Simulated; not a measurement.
## LiCl and NaCl in the rock salt type

Theory: DFT PBE, scalar-relativistic, plane waves, PAW. All cells share a 420 eV cutoff and Γ-centred k meshes spaced at most about 0.3 Å⁻¹ (2π included). No spin polarisation.

Energies over the elements count from the elements' standard structures at the same level (Cl₂ as a molecule), with no fitted energy shifts.

LiCl in the rock salt type (Fm-3m (No. 225); COD) has a = 5.150 Å, 17.08 Å³/atom, shortest distance 2.58 Å (Li–Cl), formation energy -1.852 eV/atom, a gap of 6.26 eV on its mesh:

```cif
data_structure
_symmetry_space_group_name_H-M 'P 1'
_symmetry_Int_Tables_number 1
_cell_length_a 3.6418
_cell_length_b 3.6418
_cell_length_c 3.6418
_cell_angle_alpha 60.000
_cell_angle_beta 60.000
_cell_angle_gamma 60.000
_cell_volume 34.15
loop_
_atom_site_label
_atom_site_type_symbol
_atom_site_fract_x
_atom_site_fract_y
_atom_site_fract_z
_atom_site_occupancy
Li1 Li 0.00000 0.00000 0.00000 1
Cl1 Cl 0.50000 0.50000 0.50000 1
```

Question: Predict cell, gap and energy of NaCl in the same type.

Answer: NaCl (COD) has a = 5.696 Å, 23.10 Å³/atom, shortest distance 2.85 Å (Na–Cl), formation energy -1.848 eV/atom, a gap of 5.00 eV on its mesh. The volume per atom changes by +35.2 % and the formation energy by +0.004 eV/atom (from unrounded values). The gap narrows by 1.26 eV. The covalent radius goes from 1.28 Å (Li) to 1.66 Å (Na), a change of +0.38 Å, and the nearest contact of that site goes from 2.58 Å (Li–Cl) to 2.85 Å (Na–Cl); the electronegativity goes from 0.98 to 0.93. The lowest form of LiCl computed here is another, wurtzite type, P6_3mc (Materials Project), 26 meV/atom lower.

```cif
data_structure
_symmetry_space_group_name_H-M 'Fm-3m'
_symmetry_Int_Tables_number 225
_cell_length_a 5.6956
_cell_length_b 5.6956
_cell_length_c 5.6956
_cell_angle_alpha 90.000
_cell_angle_beta 90.000
_cell_angle_gamma 90.000
_cell_volume 184.76
loop_
_atom_site_label
_atom_site_type_symbol
_atom_site_symmetry_multiplicity
_atom_site_Wyckoff_symbol
_atom_site_fract_x
_atom_site_fract_y
_atom_site_fract_z
_atom_site_occupancy
Na1 Na 4 a 0.00000 0.00000 0.00000 1
Cl1 Cl 4 b 0.50000 0.00000 0.00000 1
```

Kohn–Sham gaps at this level usually fall short of measured ones. A cell with a lower form of its own composition isn't stable at this level. Some types were kept out of the candidates beforehand, so the set may lack a known form.
